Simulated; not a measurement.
LaSb (rocksalt structure)

**What was measured.** A cell as deposited of cubic LaSb (space group Fm-3m), temperature not stated, from the Crystallography Open Database (1990), has a = 6.490 Å and 34.17 Å³/atom.

The computed numbers are results of PBE, scalar-relativistic (no spin polarisation) in a plane-wave PAW code at 420 eV, 10×10×10 k-mesh, Gaussian smearing of 0.05 eV; PAW files: the program's generated set soft_2.

```xyz
2
Lattice="0.0000 3.2745 3.2745 3.2745 0.0000 3.2745 3.2745 3.2745 0.0000" Properties=species:S:1:pos:R:3 pbc="T T T"
La    3.2745    3.2745    3.2745
Sb    0.0000    0.0000    0.0000
```

The start was a prototype's sites filled with these elements; the Crystallography Open Database holds the compound in this structure.

The geometry was relaxed with PBE and stays fixed; the gap of the first row includes a band path, the others are on their meshes. A negative pressure means that the level wants a smaller cell.

| level | k-mesh | gap (eV) | P (GPa) | f electrons (Löwdin) | rough cost (core-min) |
| --- | --- | --- | --- | --- | --- |
| PBE | 10×10×10 | metal | 0.0 | 0.18 | – |
| r²SCAN | 10×10×10, 500 eV | metal | 0.4 | 0.17 | 0.4 |
| LDA | 10×10×10 | metal | -3.6 | 0.18 | 0.15 |

Problem. And under PBE with spin–orbit coupling (10×10×10): gap, pressure?

Solution. Gap zero (metallic), pressure -0.1 GPa; cost of the order of 60 core-seconds.

Problem. Give the gap and the pressure for PBEsol (10×10×10).

Solution. Gap zero (metallic), pressure -2.3 GPa; cost roughly 9 core-seconds.

**Why the levels differ.**

To first order a pressure P at this geometry moves the equilibrium volume by ΔV/V ≈ P/B0, with B0 = 52 GPa from PBE's equation of state: r²SCAN 0.37/52.0 = +0.7 %, about 35.4 Å³/atom; PBEsol −2.32/52.0 = −4.5 %, about 33.5 Å³/atom; LDA −3.63/52.0 = −7.0 %, about 32.7 Å³/atom (from 35.11). These are estimates, not relaxations, and those over 6 % overshoot where the cell shrinks, since it stiffens.

The database's cell has 34.17 Å³/atom; among these estimates PBEsol comes closest.

The pressures rise from LDA over PBEsol to PBE. The gradient terms favour an uneven density and so weaken the binding; PBEsol's are smaller than PBE's, and LDA has none.

**Comparison.** The computed cell (6.549 Å, 35.11 Å³/atom) differs from the database's by +2.8 % in volume, about +0.9 % in length. PBE usually overestimates volumes by a few per cent.

Pressures are a third of the stress tensor's trace; costs are rough, on shared cores (Arm Neoverse N1).
